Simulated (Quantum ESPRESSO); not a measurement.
TaAu in Quantum ESPRESSO: the effect of smearing width

Slab: TaAu, a slab with vacuum.

```
Ta Au
1.0
     2.91364    0.00000    0.00000
     0.00000    2.91364    0.00000
     0.00000    0.00000   25.24664
Ta Au
3 3
Direct
  0.50000 0.50000 0.29707
  0.50000 0.50000 0.45941
  0.50000 0.50000 0.62176
  0.00000 0.00000 0.37824
  0.00000 0.00000 0.54059
  0.00000 0.00000 0.70293
```

Alike in all runs:

```yaml
Program: Quantum ESPRESSO 7.5
Task: work function
Functional: PBE
Potentials_or_basis: PseudoDojo 0.4.1 SR PBE standard
Cutoff: 1034 eV
Density_cutoff: 4136 eV
k_mesh: 7 × 7 × 1
Spin: no spin polarisation
```

```tsv
smearing width	occupations	largest force (eV/Å)	work function (eV)
0.01	fermi-dirac, width 0.01 eV	0.32	4.41
0.025	fermi-dirac, width 0.025 eV	0.33	4.41
0.05	fermi-dirac, width 0.05 eV	0.35	4.39
0.1	fermi-dirac, width 0.1 eV	?	?
0.2	fermi-dirac, width 0.2 eV	0.52	4.46
```

Task: What does the run with smearing width 0.1 give?

Result: Largest force 0.40 eV/Å; work function 4.39 eV.

Worked out: A straight line through the other rows of the largest force, of slope 1.08 eV/Å per unit of smearing width, gives 0.41 eV/Å, against the run's 0.40. A parabola through the other rows of the work function, of slope 0.193 eV per unit of smearing width there, gives 4.39 eV, against the run's 4.39.

Timing: 5 timed runs behind this took 6.7 to 8 min of wall time each (median 8 min), on 2 MPI ranks of AMD EPYC 7R43 (Zen 3). The hosts were shared with other jobs, which can slow a run.
